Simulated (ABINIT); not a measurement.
Crystal: TmSb.

```
Tm Sb
1.0
     0.00000    3.05270    3.05270
     3.05270    0.00000    3.05270
     3.05270    3.05270    0.00000
Tm Sb
1 1
Direct
  0.50000 0.50000 0.50000
  0.00000 0.00000 0.00000
```

- Program: ABINIT 10.8.3 (patched build)
- Task: relaxation of cell and atoms
- Functional: LDA
- Potentials or basis: JTH PAW LDA v2.0
- Cutoff: 544 eV
- k mesh: 6 × 6 × 6
- Occupations: fermi-dirac, width 0.05 eV
- Spin: collinear spin, ferromagnetic start
- Starting moments: [2.0, 0.0] μB

At the start: pressure -1.3 GPa; volume 28.45 Å³/atom.

Task: How do energy, volume and symmetry change on relaxing?

Result: Over 4 steps the energy falls by 3.0 meV/atom and the volume is 27.76 Å³/atom (-2.4 %); space group Fm-3m (No. 225, to 0.05 Å); moment 1.52 μB per cell.

The path:
```csv
step,energy change (eV),largest force (eV/Å),pressure (GPa),volume (Å³)
1,0.0000,0.0000,-1.33,56.90
2,-0.0018,0.0000,-1.12,56.66
3,-0.0059,0.0000,0.06,55.45
4,-0.0059,0.0000,0.00,55.51
```

Final structure:
```
Tm Sb
1.0
     0.00000    3.02774    3.02774
     3.02774    0.00000    3.02774
     3.02774    3.02774    0.00000
Tm Sb
1 1
Cartesian
  3.0277 3.0277 3.0277
  0.0000 0.0000 0.0000
```

Caveat: the magnetic or orbital state may not be the lowest; without U or exact exchange the f levels are misplaced, which can close gaps and shift moments and volumes.

The LDA cell relaxation behind this (2 atoms in its input) needed 13 min on one thread of Arm Neoverse V1. Launch command: `abinit run.abi > log 2>&1`. The host was shared, so the time is rough.
